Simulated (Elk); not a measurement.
## TiCl$_{2}$: computed DOS

```cif
data_structure
_symmetry_space_group_name_H-M 'P 1'
_symmetry_Int_Tables_number 1
_cell_length_a 3.5274
_cell_length_b 3.5274
_cell_length_c 6.8238
_cell_angle_alpha 90.000
_cell_angle_beta 90.000
_cell_angle_gamma 120.000
_cell_volume 73.53
loop_
_atom_site_label
_atom_site_type_symbol
_atom_site_fract_x
_atom_site_fract_y
_atom_site_fract_z
_atom_site_occupancy
Ti1 Ti 0.00000 0.00000 0.00000 1
Cl1 Cl 0.66667 0.33333 0.78052 1
Cl2 Cl 0.33333 0.66667 0.21948 1
```

The runs use the primitive cell with vectors (3.527, 0.000, 0.000), (-1.764, 3.055, 0.000), (0.000, 0.000, 6.824) Å, to which the k mesh refers.

The cell is the one relaxed in the Materials Project (mp-28116), not relaxed further here; entries there can be hypothetical.

Runs of this kind can end on a higher state of the open shell or of the magnetic order, so this needn't be the ground state of the method.

Method: DFT, PBE, all-electron APW+lo, Dirac cores, scalar-relativistic bands (Elk 11.2.3 with local patches).

The runs use a Γ-centred 11×11×5 k mesh, Fermi–Dirac smearing of 0.0816 eV, R·Kmax = 8 on the mean sphere radius, lmax = 10, spin-polarised from start moments Ti1 up, ending with a cell moment of 1.84 μB; Elk's stock basis has no local orbital for empty d or f shells, so empty levels can lie too high; no run of a second program bears this one out, and levels, gaps and moments can depend on Elk's basis and start.

States per eV and cell, averaged over 0.4 eV, from -7.8 to 5.9 eV, with energies (bin centres) from the Fermi level; empty bins are left out. The partial columns, the largest 3 alone, are parts inside the muffin-tin spheres by angular momentum, or the part between the spheres (interstitial), summed over atoms of an element and both spins.

```
E (eV)  spin-up  spin-down  Cl p  interstitial  Ti d
  -7.7     0.08       0.00  0.04          0.03  0.00
  -7.4     0.82       0.25  0.54          0.44  0.03
  -7.0     2.01       1.39  1.78          1.34  0.08
  -6.6     1.67       2.28  2.15          1.51  0.11
  -6.2     1.24       1.23  1.42          0.86  0.12
  -5.8     2.87       2.32  3.16          1.62  0.31
  -5.4     3.55       3.73  4.63          2.08  0.44
  -5.0     2.23       2.89  3.43          1.41  0.17
  -4.7     0.91       1.21  1.49          0.55  0.03
  -4.3     0.19       0.27  0.34          0.11  0.01
  -1.6     0.17       0.00  0.01          0.05  0.10
  -1.2     0.89       0.00  0.05          0.23  0.58
  -0.8     1.42       0.00  0.08          0.32  0.99
  -0.4     1.57       0.01  0.09          0.30  1.16
   0.0     1.89       0.41  0.11          0.41  1.73
   0.4     1.62       0.99  0.11          0.49  1.96
   0.7     0.35       1.27  0.08          0.38  1.11
   1.1     1.88       1.41  0.25          0.58  2.34
   1.5     2.21       2.20  0.32          0.65  3.28
   1.9     0.94       3.57  0.29          0.61  3.47
   2.3     0.06       2.36  0.17          0.31  1.87
   2.7     0.07       0.76  0.07          0.14  0.58
   3.1     0.12       0.06  0.02          0.12  0.00
   3.4     0.20       0.11  0.04          0.19  0.01
   3.8     0.60       0.17  0.08          0.50  0.03
   4.2     0.94       0.46  0.14          0.90  0.05
   4.6     1.05       0.86  0.18          1.21  0.07
   5.0     1.22       1.06  0.20          1.45  0.08
   5.4     0.86       1.29  0.19          1.38  0.08
   5.8     0.48       0.98  0.14          0.95  0.06
```

(1) Which of the resolved shells contributes most within 0.3 eV of the Fermi level?

(2) Where is the centre of the filled Ti d states between -15 eV and the top of the filled states?

Results:

(1) Ti d, with 76 % of all states there; Cl p follows with 5 %.

(2) -1.98 eV from the Fermi level.

Timing: the Elk run behind this (3 atoms in its input) needed 15 min of wall time on one thread (processor not recorded). Command: `OMP_NUM_THREADS=1 elk`.
